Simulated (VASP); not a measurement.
A run of VASP 6.6.1 is set up as follows.

Contents of INCAR:

```
SYSTEM = CdSnAs2
  ALGO = Normal
  EDIFF = 1E-7
  EDIFFG = -0.005
  ENCUT = 600
  IBRION = 2
  ISIF = 3
  ISMEAR = 0
  KPAR = 2
  LASPH = .TRUE.
  LCHARG = .FALSE.
  LMIXTAU = .TRUE.
  LREAL = .FALSE.
  LWAVE = .FALSE.
  METAGGA = R2SCAN
  NELM = 80
  NSW = 90
  PREC = Accurate
  SIGMA = 0.03
```

Contents of KPOINTS:

```
k-points
0
G
  8 8 8
  0 0 0
```

File POSCAR:

```
CdSnAs2                                 
1.0
   -3.0730450726      3.0730450726      6.0211645280
    3.0730450726     -3.0730450726      6.0211645280
    3.0730450726      3.0730450726     -6.0211645280
  Cd              Sn              As            
     2     2     4
Direct
     0.0000000000000000    0.0000000000000000    0.0000000000000000
     0.7500000000000000    0.2500000000000000    0.5000000000000000
     0.2500000000000000    0.7500000000000000    0.5000000000000000
     0.5000000000000000    0.5000000000000000    0.0000000000000000
     0.6203585900000022    0.6250000000000000    0.4953585900000022
     0.3750000000000000    0.8703585900000022    0.9953585900000022
     0.1296414099999978    0.1250000000000000    0.5046414099999978
     0.8750000000000000    0.3796414099999978    0.0046414099999978
```

Potentials or basis: VASP PAW PBE potentials, release 64 (Cd, Sn_d, As).

Command:

```console
$ cat potpaw_PBE.64/Cd/POTCAR potpaw_PBE.64/Sn_d/POTCAR potpaw_PBE.64/As/POTCAR > POTCAR
$ mpirun -np 2 vasp_std > vasp.out
```

(1) Predict the space group after relaxing (to 0.05 Å).

(2) Predict the relaxed volume.

(3) What does it give for the relaxed cell?

(4) What does it give for the band gap on the k mesh?

## Answers

(1) I-42d (No. 122).

(2) 28.40 Å³/atom.

(3) a = 7.423 Å, b = 7.423 Å, c = 7.423 Å, α = 131.10°, β = 131.10°, γ = 71.65°.

(4) 0.09 eV, direct.

Caveat: the PAW data sets were made with another functional, which shifts forces and pressure a little; spin-orbit coupling is left out, which moves the levels of the heavy elements.

Run time: the r2SCAN cell relaxation behind this (8 atoms in its input) took 57 min (wall time) on 2 MPI ranks of Intel Xeon Platinum 8375C (Ice Lake). The host was shared, so the time is rough.
